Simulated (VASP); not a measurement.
# TiRu under changes of volume

One of the cells (14.713 Å³/atom); the others are scaled copies at fixed shape and fractional positions:

```
Ru Ti
1.0
     3.08731    0.00000    0.00000
     0.00000    3.08731    0.00000
     0.00000    0.00000    3.08731
Ru Ti
1 1
Direct
  0.00000 0.00000 0.00000
  0.50000 0.50000 0.50000
```

```yaml
Program: VASP 6.6.1
Functional: PBE
Potentials_or_basis: VASP PAW PBE potentials, release 64 (Ru_pv, Ti_sv)
Cutoff: 520 eV
k_mesh: 9 × 9 × 9
Occupations: fermi-dirac, width 0.05 eV
Spin: no spin polarisation
```

```csv
volume (Å³/atom),energy over the lowest point (meV/atom),pressure (GPa)
13.559,?,?
13.848,30.92,13.2
14.136,11.71,7.9
14.713,0.00,-1.3
15.002,5.76,-5.2
15.290,18.20,-8.7
```

Q: What does the run at 13.559 Å³/atom give?

A: Energy over the lowest point 60.36 meV/atom; pressure 19.2 GPa.

Worked out: A Birch-Murnaghan fit of order 3 (a polynomial in V^(-2/3)) to the other rows has its minimum at 14.63 Å³/atom with B0 = V·E''(V) = 216 GPa and B' = 4.4. It gives 60.51 meV/atom at 13.559 Å³/atom, against the run's 60.36, and -dE/dV = 19.5 GPa, against 19.2.

Energies are extrapolated to zero smearing.

Cost: 5 timed runs behind this (PBE equation of state; inputs of 2 atoms) needed 16 to 23 s of wall time each (median 20 s), on one MPI rank of Intel Xeon Platinum 8488C (Sapphire Rapids). Launch command: `mpirun -np 1 vasp_std > vasp.out`. The hosts were shared, so the times are rough.
